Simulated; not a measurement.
A run of the program is set up as follows.

input.yaml

```yaml
crystal:
  lattice:
    - [5.1487, 0.0, 0.0]
    - [0.0, 5.2023, 0.0]
    - [-0.8477618041, 0.0, 5.2551587544]
  atoms:
    - { symbol: Zr, position: [0.2762, 0.4603, 0.709] }
    - { symbol: Zr, position: [0.7238, 0.9603, 0.791] }
    - { symbol: Zr, position: [0.7238, 0.5397, 0.291] }
    - { symbol: Zr, position: [0.2762, 0.0397, 0.209] }
    - { symbol: O, position: [0.0694, 0.1685, 0.8463] }
    - { symbol: O, position: [0.9306, 0.6685, 0.6537] }
    - { symbol: O, position: [0.9306, 0.8315, 0.1537] }
    - { symbol: O, position: [0.0694, 0.3315, 0.3463] }
    - { symbol: O, position: [0.449, 0.7441, 0.9792] }
    - { symbol: O, position: [0.551, 0.2441, 0.5208] }
    - { symbol: O, position: [0.551, 0.2559, 0.0208] }
    - { symbol: O, position: [0.449, 0.7559, 0.4792] }
hamiltonian:
  xc: pbe
  pseudopotentials: { kind: paw }
kpoints:
  mp_grid: { grid: [4, 4, 4] }
scf:
  occupations: { method: fermi_dirac, width: 0.05 }
output:
  forces: true
  stress: true
  eigenvalues: true
```

Potentials or basis: built-in PAW.

Run with:

```bash
$ dft run input.yaml --threads 4 --pin off --max-ram 11264MiB --backend cpu --events-out ev --progress --plain --runs-dir out
```

Estimate the band gap on the k mesh.

3.67 eV, indirect (least direct gap 3.74 eV).

Predict the largest force.

0.139 eV/Å.

What does it give for the pressure?

4.9 GPa.

Forces on the atoms (eV/Å):
```
Zr   0.002 -0.111  0.084
Zr  -0.002 -0.111 -0.084
Zr  -0.002  0.111 -0.084
Zr   0.002  0.111  0.084
O   -0.050  0.011 -0.076
O    0.050  0.011  0.076
O    0.050 -0.011  0.076
O   -0.050 -0.011 -0.076
O   -0.032 -0.112 -0.032
O    0.032 -0.112  0.032
O    0.032  0.112  0.032
O   -0.032  0.112 -0.032
```

Caveat: the pressure holds a Pulay correction of +0.7 GPa for the finite cutoff.

**Measured values to compare with.**

“The Role of Oxygen Vacancies in Phase Transition and the Optical Absorption Properties within Nanocrystalline ZrO2”, 2024, pmc:11173411 quotes, for a bulk crystal of ZrO2: band gap 5.83 eV (direct).

Against the measured direct gap of ZrO2, 5.83 eV (direct; quoted in “The Role of Oxygen Vacancies in Phase Transition and the Optical Absorption Properties within Nanocrystalline ZrO2”, 2024, pmc:11173411), the calculated 3.74 eV is off by -2.09 eV. Spin-orbit coupling on Zr is left out. The value is that of PBE on a finite k mesh, which can miss the band edges, without temperature or zero-point motion. Semilocal functionals fall short of measured gaps as a rule.

Time and hardware: the PBE single point behind this (12 atoms in its input) took 3 s (wall time) on 4 threads of Arm Neoverse V2, with a peak memory of 0.6 GiB. The host was shared with other jobs. The program was a development build.
